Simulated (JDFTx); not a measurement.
# GaP (P6_3mc) in JDFTx: further runs

The runs below take GaP through band structure, with PBE, LDA.

All numbers are computed with JDFTx 1.7.0 (patched build); they aren't measurements. Logs are shortened: lines on timing, memory, paths and dates and some standing lists are left out, and cuts for length are marked. The log counts tension as positive stress, the text compression.

**1. Starting point**

It takes space group P6_3mc (No. 186, hexagonal). Conventional cell: a = 3.842 Å, b = 3.842 Å, c = 6.333 Å, α = 90.00°, β = 90.00°, γ = 120.00°. Around Ga (site symmetry 3m) lie 4 P at 2.36 to 2.37 Å. P (site symmetry 3m) has 4 Ga at 2.36 to 2.37 Å as nearest neighbours.

Measurements of this composition are mostly on another form, of space group No. 216.

**2. Band structure, PBE**

bands.in

```
lattice \
    7.2597965397    -3.6298982698     0.0000000000 \
    0.0000000000     6.2871682298     0.0000000000 \
    0.0000000000     0.0000000000    11.9675084254
coords-type Lattice
ion Ga     0.3333333333     0.6666666667     0.0000544900 1
ion Ga     0.6666666667     0.3333333333     0.5000544900 1
ion P      0.3333333333     0.6666666667     0.3739455100 1
ion P      0.6666666667     0.3333333333     0.8739455100 1

ion-species pseudo/Ga.upf
ion-species pseudo/P.upf
elec-cutoff 40 320
elec-ex-corr gga-PBE
elec-smearing Fermi 0.0018374661
elec-n-bands 25
electronic-minimize nIterations 30 energyDiffThreshold 1e-06
davidson-band-ratio 1.3
forces-output-coords Cartesian
include path.kpoints
symmetries none
fix-electron-density run.$VAR

dump-name bands.$VAR
dump End Ecomponents EigStats BandEigs Kpoints Forces
```

path.kpoints

```
kpoint +0.0000000000 +0.0000000000 +0.0000000000 0.020000000000
kpoint +0.0833333333 +0.0000000000 +0.0000000000 0.020000000000
kpoint +0.1666666667 +0.0000000000 +0.0000000000 0.020000000000
kpoint +0.2500000000 +0.0000000000 +0.0000000000 0.020000000000
kpoint +0.3333333333 +0.0000000000 +0.0000000000 0.020000000000
kpoint +0.4166666667 +0.0000000000 +0.0000000000 0.020000000000
kpoint +0.5000000000 +0.0000000000 +0.0000000000 0.020000000000
kpoint +0.4444444444 +0.1111111111 +0.0000000000 0.020000000000
kpoint +0.3888888889 +0.2222222222 +0.0000000000 0.020000000000
kpoint +0.3333333333 +0.3333333333 +0.0000000000 0.020000000000
kpoint +0.2916666667 +0.2916666667 +0.0000000000 0.020000000000
kpoint +0.2500000000 +0.2500000000 +0.0000000000 0.020000000000
kpoint +0.2083333333 +0.2083333333 +0.0000000000 0.020000000000
kpoint +0.1666666667 +0.1666666667 +0.0000000000 0.020000000000
kpoint +0.1250000000 +0.1250000000 +0.0000000000 0.020000000000
kpoint +0.0833333333 +0.0833333333 +0.0000000000 0.020000000000
kpoint +0.0416666667 +0.0416666667 +0.0000000000 0.020000000000
kpoint +0.0000000000 +0.0000000000 +0.0000000000 0.020000000000
kpoint +0.0000000000 +0.0000000000 +0.1666666667 0.020000000000
kpoint +0.0000000000 +0.0000000000 +0.3333333333 0.020000000000
kpoint +0.0000000000 +0.0000000000 +0.5000000000 0.020000000000
kpoint +0.0714285714 +0.0000000000 +0.5000000000 0.020000000000
kpoint +0.1428571429 +0.0000000000 +0.5000000000 0.020000000000
kpoint +0.2142857143 +0.0000000000 +0.5000000000 0.020000000000
kpoint +0.2857142857 +0.0000000000 +0.5000000000 0.020000000000
kpoint +0.3571428571 +0.0000000000 +0.5000000000 0.020000000000
kpoint +0.4285714286 +0.0000000000 +0.5000000000 0.020000000000
kpoint +0.5000000000 +0.0000000000 +0.5000000000 0.020000000000
kpoint +0.4583333333 +0.0833333333 +0.5000000000 0.020000000000
kpoint +0.4166666667 +0.1666666667 +0.5000000000 0.020000000000
kpoint +0.3750000000 +0.2500000000 +0.5000000000 0.020000000000
kpoint +0.3333333333 +0.3333333333 +0.5000000000 0.020000000000
kpoint +0.2962962963 +0.2962962963 +0.5000000000 0.020000000000
kpoint +0.2592592593 +0.2592592593 +0.5000000000 0.020000000000
kpoint +0.2222222222 +0.2222222222 +0.5000000000 0.020000000000
kpoint +0.1851851852 +0.1851851852 +0.5000000000 0.020000000000
kpoint +0.1481481481 +0.1481481481 +0.5000000000 0.020000000000
kpoint +0.1111111111 +0.1111111111 +0.5000000000 0.020000000000
kpoint +0.0740740741 +0.0740740741 +0.5000000000 0.020000000000
kpoint +0.0370370370 +0.0370370370 +0.5000000000 0.020000000000
kpoint +0.0000000000 +0.0000000000 +0.5000000000 0.020000000000
kpoint +0.5000000000 +0.0000000000 +0.5000000000 0.020000000000
kpoint +0.5000000000 +0.0000000000 +0.3333333333 0.020000000000
kpoint +0.5000000000 +0.0000000000 +0.1666666667 0.020000000000
kpoint +0.5000000000 +0.0000000000 +0.0000000000 0.020000000000
kpoint +0.3333333333 +0.3333333333 +0.0000000000 0.020000000000
kpoint +0.3333333333 +0.3333333333 +0.1250000000 0.020000000000
kpoint +0.3333333333 +0.3333333333 +0.2500000000 0.020000000000
kpoint +0.3333333333 +0.3333333333 +0.3750000000 0.020000000000
kpoint +0.3333333333 +0.3333333333 +0.5000000000 0.020000000000
```

Potentials or basis: PseudoDojo-SR-PBE-0.5-standard.

The run is started by

```
jdftx -c 1 -i bands.in -o bands.out
```

The program printed:

```text
*************** JDFTx 1.7.0 (patched build) ***************

Input parsed successfully to the following command list (including defaults):
[... the input with its defaults ...]

---------- Initializing the Grid ----------
R =
[       7.2598      -3.6299            0  ]
[            0      6.28717            0  ]
[            0            0      11.9675  ]
unit cell volume = 546.24
G =
[   0.865477   0.499683         -0  ]
[          0   0.999366          0  ]
[          0         -0    0.52502  ]
Minimum fftbox size, Smin = [  60  60  100  ]
Chosen fftbox size, S = [  60  60  100  ]

---------- Initializing tighter grid for wavefunction operations ----------
R =
[       7.2598      -3.6299            0  ]
[            0      6.28717            0  ]
[            0            0      11.9675  ]
unit cell volume = 546.24
G =
[   0.865477   0.499683         -0  ]
[          0   0.999366          0  ]
[          0         -0    0.52502  ]
Minimum fftbox size, Smin = [  44  44  72  ]
Chosen fftbox size, S = [  48  48  72  ]

---------- Exchange Correlation functional ----------
Initalized PBE GGA exchange.
Initalized PBE GGA correlation.

---------- Setting up pseudopotentials ----------
Width of ionic core gaussian charges (only for fluid interactions / plotting) set to 0

Reading pseudopotential file 'pseudo/Ga.upf':
  'Ga' pseudopotential, 'PBE' functional
  Generated using ONCVPSP code by D. R. Hamann
  13 valence electrons, 3 orbitals, 6 projectors, 1001 radial grid points, with lMax = 2
    3D    l: 2   occupation: 10.0   eigenvalue: -0.703915
    4S    l: 0   occupation:  2.0   eigenvalue: -0.328859
    4P    l: 1   occupation:  1.0   eigenvalue: -0.094784
  Core radius for overlap checks: 1.84 bohrs.

Reading pseudopotential file 'pseudo/P.upf':
  'P' pseudopotential, 'PBE' functional
  Generated using ONCVPSP code by D. R. Hamann
  5 valence electrons, 2 orbitals, 6 projectors, 1001 radial grid points, with lMax = 2
    3S    l: 0   occupation:  2.0   eigenvalue: -0.513364
    3P    l: 1   occupation:  3.0   eigenvalue: -0.202372
  Core radius for overlap checks: 1.66 bohrs.

Initialized 2 species with 4 total atoms.

Folded 50 k-points by 1x1x1 to 50 k-points.

---------- Setting up k-points, bands, fillings ----------
No reducable k-points.
Computing the number of bands and number of electrons
Calculating initial fillings.
nElectrons:  36.000000   nBands: 25   nStates: 50

----- Setting up reduced wavefunction bases (one per k-point) -----
average nbasis = 6600.520 , ideal nbasis = 6600.354

---------- Setting up ewald sum ----------
Optimum gaussian width for ewald sums = 2.588379 bohr.
Real space sum over 1089 unit cells with max indices [  5  5  4  ]
Reciprocal space sum over 2873 terms with max indices [  6  6  8  ]

---------- Allocating electronic variables ----------
Reading n from file 'run.n' ... done
Initializing wave functions:  linear combination of atomic orbitals

----------- Band structure minimization -------------
Minimization will be done independently for each quantum number.

---- Minimization of quantum number:     0  [ +0.0000000 +0.0000000 +0.0000000 ]  0.040000000 ----
BandDavidson: Iter:   0  Eband: +0.074974902850290
BandDavidson: Iter:   1  Eband: +0.061007134857040  dEband: -1.396777e-02
BandDavidson: Iter:   2  Eband: +0.058680755664639  dEband: -2.326379e-03
BandDavidson: Iter:   3  Eband: +0.058259550578502  dEband: -4.212051e-04
[... 761 lines of inner loops ...]
BandDavidson: Iter:  10  Eband: +0.054924920289131  dEband: -1.206748e-06
BandDavidson: Iter:  11  Eband: +0.054924379146296  dEband: -5.411428e-07
BandDavidson: Converged (dEband<1.000000e-06)
	FillingsUpdate:  mu: +0.309232792  nElectrons: 36.000000

Dumping 'bands.eigStats' ...
	eMin: -0.259742 at state 6 ( [ +0.500000 +0.000000 +0.000000 ] spin 0 )
	HOMO: +0.283503 at state 0 ( [ +0.000000 +0.000000 +0.000000 ] spin 0 )
	mu  : +0.309233
	LUMO: +0.333678 at state 17 ( [ +0.000000 +0.000000 +0.000000 ] spin 0 )
	eMax: +0.622674 at state 43 ( [ +0.500000 +0.000000 +0.166667 ] spin 0 )
	HOMO-LUMO gap: +0.050175
	Optical gap  : +0.050175 at state 17 ( [ +0.000000 +0.000000 +0.000000 ] spin 0 )
Done!
[note: mu, HOMO and LUMO in a band run belong to the points of the path alone and aren't those of the crystal]
```

Run time: 85 s. Hardware: 1 thread of Intel Xeon Platinum 8488C (Sapphire Rapids), shared host; peak memory 0.23 GiB.

Results:

```yaml
Band_gap_along_the_path: 1.37 eV, direct
```

Levels at the corners of the path, in eV from the valence-band top:
```
point  band 16  band 17  band 18  band 19  band 20  band 21
    Γ    -0.18     0.00     0.00     1.37     1.83     3.65
    M    -2.75    -2.47    -1.21     1.53     2.87     3.80
    K    -3.12    -3.12    -2.87     2.22     4.98     4.98
    Γ    -0.18     0.00     0.00     1.37     1.83     3.65
    A    -0.70    -0.70    -0.70     2.14     2.14     4.42
    L    -2.18    -2.11    -2.11     1.69     1.69     3.04
    H    -3.96    -1.74    -1.74     2.47     2.48     4.82
    A    -0.70    -0.70    -0.70     2.14     2.14     4.42
    L    -2.18    -2.11    -2.11     1.69     1.69     3.04
    M    -2.75    -2.47    -1.21     1.53     2.87     3.80
    K    -3.12    -3.12    -2.87     2.22     4.98     4.98
    H    -3.96    -1.74    -1.74     2.47     2.47     4.82
```

**3. Band structure, LDA**

bands.in

```
lattice \
    7.2597965397    -3.6298982698     0.0000000000 \
    0.0000000000     6.2871682298     0.0000000000 \
    0.0000000000     0.0000000000    11.9675084254
coords-type Cartesian
ion Ga    -0.0000000004     4.1914454867     0.0006521095 1
ion Ga     3.6298982702     2.0957227430     5.9844063222 1
ion P     -0.0000000004     4.1914454867     4.4751960416 1
ion P      3.6298982702     2.0957227430    10.4589502542 1

ion-species pseudo/Ga.upf
ion-species pseudo/P.upf
elec-cutoff 40 320
elec-ex-corr lda-PW
elec-smearing Fermi 0.0018374661
elec-n-bands 25
electronic-minimize nIterations 30 energyDiffThreshold 1e-06
davidson-band-ratio 1.3
forces-output-coords Cartesian
include path.kpoints
symmetries none
fix-electron-density run.$VAR

dump-name bands.$VAR
dump End Ecomponents EigStats BandEigs Kpoints Forces
```

path.kpoints is that of step 2.

Potentials or basis: PseudoDojo-SR-LDA-0.4.1-standard.

The run is started by

```
jdftx -c 1 -i bands.in -o bands.out
```

It took 1.8 min on 1 thread of Arm Neoverse V2, shared host; peak memory 0.22 GiB.

The run converged. Its results:

```yaml
Band_gap_along_the_path: 1.20 eV, direct
```

Levels at the corners of the path, in eV from the valence-band top:
```
point  band 16  band 17  band 18  band 19  band 20  band 21
    Γ    -0.19     0.00     0.00     1.20     1.62     3.55
    M    -2.77    -2.52    -1.22     1.38     2.73     3.69
    K    -3.16    -3.16    -2.91     2.07     4.88     4.88
    Γ    -0.19     0.00     0.00     1.20     1.62     3.55
    A    -0.71    -0.71    -0.71     1.97     1.97     4.33
    L    -2.21    -2.13    -2.13     1.53     1.53     2.93
    H    -4.01    -1.76    -1.76     2.34     2.34     4.68
    A    -0.71    -0.71    -0.71     1.97     1.97     4.33
    L    -2.21    -2.13    -2.13     1.53     1.53     2.93
    M    -2.77    -2.52    -1.22     1.38     2.73     3.69
    K    -3.16    -3.16    -2.91     2.07     4.88     4.88
    H    -4.01    -1.76    -1.76     2.34     2.34     4.68
```
